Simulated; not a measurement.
# InRh under pressure

Theory: DFT PBEsol, scalar-relativistic, plane waves, PAW. Plane waves to 420 eV; Γ-centred k mesh 14×14×14; Fermi-Dirac smearing of 0.15 eV. No spin polarisation. Phonons by linear response, acoustic sum rule imposed.

The cell, relaxed at this level:
```
In Rh
1.0
     3.19020    0.00000    0.00000
     0.00000    3.19020    0.00000
     0.00000    0.00000    3.19020
In Rh
1 1
Direct
  0.50000 0.50000 0.50000
  0.00000 0.00000 0.00000
```

In a metal, frequencies and elastic constants depend on the k mesh and the smearing, soft modes and shear constants most.

The cell is relaxed again at 3 and 10 GPa. How do volume, gap and optical modes at Γ (cm⁻¹, counted from the lowest optical one; a degenerate one stands once) change?

Results:

```csv
,0 GPa,3 GPa,10 GPa
V/V0,1.000,0.983,0.951
gap (eV),0.00,0.00,0.00
mode 1,178,186,202
```

Run times: 3 timed runs behind this (PBEsol phonon) took 49 to 85 s of wall time each, on one thread of Arm Neoverse N1 or Arm Neoverse V1. The hosts were shared, and the program was a development build.
